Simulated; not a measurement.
Computed with DFT PBE, scalar-relativistic, plane waves, PAW. All cells share a 420 eV cutoff and Γ-centred k meshes spaced at most about 0.3 Å⁻¹ (about 0.25 or finer for metals, 2π included). No spin polarisation.

Each guess is relaxed in cell and atoms at zero pressure, on a coarse mesh first where it starts far from rest and then on a converged one. The steps can't lower the symmetry of the start, but it can rise. Energies are static (0 K, no zero-point motion).

This guess for MoAs₂ isn't its lowest structure:

```
CELL_PARAMETERS angstrom
1.91131 1.10350 6.24231
-1.91131 1.10350 6.24231
0.00000 -2.20699 6.24231
ATOMIC_POSITIONS crystal
Mo 0.00000 0.00000 0.00000
As 0.25000 0.25000 0.25000
As 0.75000 0.75000 0.75000
```

Problem. Where does the relaxation end?

Solution. R-3m at 26.3 Å³/atom → R-3m at 20.1 Å³/atom. Conventional cell: a = 3.129 Å, c = 21.310 Å. Mo has 6 As at 2.59 Å and 6 Mo at 3.13 Å; As has 3 Mo at 2.59 Å and 6 As at 3.13 Å.

Space group R-3m:H (No. 166). a = 3.129 Å, b = 3.129 Å, c = 21.310 Å, α = 90.00°, β = 90.00°, γ = 120.00°
```json
{"atom": "Mo", "site": "3a", "symmetry": "-3m", "x": "0.0000", "y": "0.0000", "z": "0.0000"}
{"atom": "As", "site": "6c", "symmetry": "3m", "x": "0.3333", "y": "0.6667", "z": "0.9128"}
```

Problem. Compare it with the lowest MoAs₂ structure at this level.

Solution. It lies 201 meV/atom above the lowest of the 9 forms computed, a structure that the Crystallography Open Database (COD) lists. Space group C2/m (No. 12), monoclinic, a = 9.146 Å, b = 3.327 Å, c = 7.765 Å, β = 119.2°. Mo has 8 As at 2.59–2.75 Å, 1 Mo at 3.01 Å and 2 Mo at 3.33 Å; As on its first site has 1 As at 2.47 Å, 3 Mo at 2.59–2.60 Å and 2 As at 2.75 Å; around As on its second site lie 5 Mo at 2.63–2.75 Å and 3 As at 2.96–2.97 Å. That form has 17.2 Å³/atom and no gap on its mesh, nor has the guess's end. Counting As atoms around Mo (those within 1.25 times the shortest such distance or 1.15 times the sum of covalent radii), the guess's end has Mo 6 and the lowest form has Mo 8. The lowest form holds As–As pairs (shortest 2.47 Å); in the guess's end the shortest As–As distance is 3.13 Å.

Weakly bound directions are ill-defined at this level, which has no dispersion term (R-3m), and this can change margins and order among such cells. Some candidate types were left out of the draw beforehand, so a known form may be missing.
